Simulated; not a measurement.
## Sn2Ir under changes of volume

One of the cells (21.217 Å³/atom); the others are scaled copies at fixed shape and fractional positions:

```
Ir Sn
1.0
     0.00000    3.16900    3.16900
     3.16900    0.00000    3.16900
     3.16900    3.16900    0.00000
Ir Sn
1 2
Direct
  0.00000 0.00000 0.00000
  0.75000 0.75000 0.75000
  0.25000 0.25000 0.25000
```

```yaml
Program: an electronic-structure code
Functional: PBE
Potentials_or_basis: built-in PAW
Cutoff: "420 eV (not typed: the program's choice for these potentials)"
k_mesh: 7 × 7 × 7
Occupations: fermi-dirac, width 0.05 eV
Spin: no spin polarisation
```

```tsv
volume (Å³/atom)	energy over the lowest point (meV/atom)	pressure (GPa)
19.944	93.90	15.6
20.368	57.88	11.7
20.792	31.64	8.3
21.217	13.99	5.3
21.641	?	?
22.065	0.00	0.5
22.490	1.62	-1.5
```

**Question.** What does the run at 21.641 Å³/atom give?

**Answer.** Energy over the lowest point 3.82 meV/atom; pressure 2.7 GPa.

Worked out: A Birch-Murnaghan fit of order 3 (a polynomial in V^(-2/3)) to the other rows has its minimum at 22.14 Å³/atom with B0 = V·E''(V) = 105 GPa and B' = 6.9. It gives 3.80 meV/atom at 21.641 Å³/atom, against the run's 3.82, and -dE/dV = 2.6 GPa, against 2.7.

Energies are extrapolated to zero smearing.

Time and hardware: 7 timed runs behind this (PBE single point; inputs of 3 atoms) took 1.1 to 1.5 s of wall time each (median 1.2 s), on 2 threads of Arm Neoverse V1. Launch command: `dft run input.yaml --threads 2 --pin off --max-ram 5120MiB --backend cpu --events-out ev --progress --plain --runs-dir out`. The hosts were shared, and the program was a development build.
